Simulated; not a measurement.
## ThIr₃B₂

**What was measured.** A cell as deposited of hexagonal ThIr3B2 (space group P6/mmm), temperature not stated, from the Crystallography Open Database (1980, doi:10.1016/0038-1098(80)90221-5), has a, c = 5.449, 3.230 Å and 13.84 Å³/atom.

Computed with an electronic-structure code (plane waves, PAW, 420 eV cutoff): PBE, scalar-relativistic, no spin polarisation, 6×6×10 k-mesh, Gaussian smearing of 0.05 eV. The datasets are the program's generated set soft_2.

```
CELL_PARAMETERS angstrom
5.49442 0.00000 0.00000
-2.74721 4.75831 0.00000
0.00000 0.00000 3.23063
ATOMIC_POSITIONS crystal
Th 0.00000 0.00000 0.00000
B 0.33333 0.66667 0.00000
B 0.66667 0.33333 0.00000
Ir 0.50000 0.00000 0.50000
Ir 0.50000 0.50000 0.50000
Ir 0.00000 0.50000 0.50000
```

The chain of runs began from a cell as deposited in COD, expanded in volume.

The geometry was relaxed with PBE and stays fixed; the gap of the first row includes a band path, the others are on their meshes. A negative pressure means that the level wants a smaller cell.

```csv
level,k-mesh,gap (eV),P (GPa),f electrons (Löwdin),rough cost (core-min)
PBE,6×6×10,metal,0.0,0.71,–
PBE with spin–orbit coupling,6×6×10,metal,-0.1,0.70,1.4
HSE06,6×6×6,metal,-6.3,0.58,3
LDA,6×6×10,metal,-11.5,0.71,0.14
PBEsol,6×6×10,metal,-7.3,0.71,0.14
```

(1) What do the gap and the pressure become under r²SCAN (6×6×10, 500 eV)?

Answer:

(1) Gap zero (metallic), pressure -2.8 GPa; cost of the order of 24 core-seconds.

**Why the levels differ.**

To first order a pressure P at this geometry moves the equilibrium volume by ΔV/V ≈ P/B0, with B0 = 253 GPa from PBE's equation of state: r²SCAN −2.76/253.4 = −1.1 %, about 13.9 Å³/atom; PBEsol −7.27/253.4 = −2.9 %, about 13.7 Å³/atom; LDA −11.46/253.4 = −4.5 %, about 13.4 Å³/atom; HSE06 −6.30/253.4 = −2.5 %, about 13.7 Å³/atom (from 14.08). These are estimates, not relaxations.

The database's cell has 13.84 Å³/atom; among these estimates r²SCAN comes closest, with HSE06 about as close.

The pressures rise from LDA over PBEsol to PBE. The gradient terms favour an uneven density and so weaken the binding; PBEsol's are smaller than PBE's, and LDA has none.

**Against experiment.** PBE gives 5.494, 3.231 Å and 14.08 Å³/atom, +1.7 % in volume (+0.6 % in length) from the database's cell. The axes miss by +0.8 %, +0.0 %. PBE usually overestimates volumes by a few per cent. Spin–orbit coupling, left out, also moves the volume of such heavy elements' compounds.

The cell is a metal with an odd number of electrons, and spin polarisation wasn't tried.

The hybrid's mesh is coarser. The hybrid's pressure is less tightly converged. Pressures are a third of the stress tensor's trace; costs are rough, on shared cores (Arm Neoverse V2).
